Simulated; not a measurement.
# AlGaN2: the cost of one run

Computed with an electronic-structure code (reference: DFT, PBE, plane waves, PAW, unless a step's input says otherwise).

## 1. The structure to begin with

Symmetry: P-4m2, No. 115, tetragonal system. Conventional cell: a = 3.138 Å, b = 3.138 Å, c = 4.423 Å, α = 90.00°, β = 90.00°, γ = 90.00°. Al (site symmetry -4m2) is surrounded by 4 N at 1.89 Å. Ga (site symmetry -4m2) has 4 N at 1.95 Å as nearest neighbours. Around N (site symmetry 2mm) lie 2 Al at 1.89 Å and 2 Ga at 1.95 Å.

Coordinates:

```
Al Ga N
1.0
     3.13847    0.00000    0.00000
     0.00000    3.13847    0.00000
     0.00000    0.00000    4.42272
Al Ga N
1 1 2
Direct
  0.50000 0.50000 0.50000
  0.00000 0.00000 0.00000
  0.50000 0.00000 0.73909
  0.00000 0.50000 0.26091
```

## 2. Reference

Contents of input.yaml:

```yaml
crystal:
  lattice:
    - [3.1384692804, 0.0, 0.0]
    - [0.0, 3.1384692804, 0.0]
    - [0.0, 0.0, 4.4227211978]
  atoms:
    - { symbol: Al, position: [0.5, 0.5, 0.5] }
    - { symbol: Ga, position: [0.0, 0.0, 0.0] }
    - { symbol: "N", position: [0.5, 0.0, 0.7390927666] }
    - { symbol: "N", position: [0.0, 0.5, 0.2609072334] }
kpoints:
  mp_grid: { grid: [6, 6, 4] }
hamiltonian:
  xc: pbe
scf:
  occupations: { method: fixed }
  n_extra_bands: 5
output:
  forces: true
  stress: true
  eigenvalues: true
```

The run is started by

```bash
> dft run input.yaml --threads 4 --pin off --max-ram 4608MiB --backend cpu --events-out ev --progress --plain --runs-dir out
```

What time and memory should one allow on 4 threads of Arm Neoverse N1, shared host?

About 1.2 s, with a peak of 0.32 GiB.
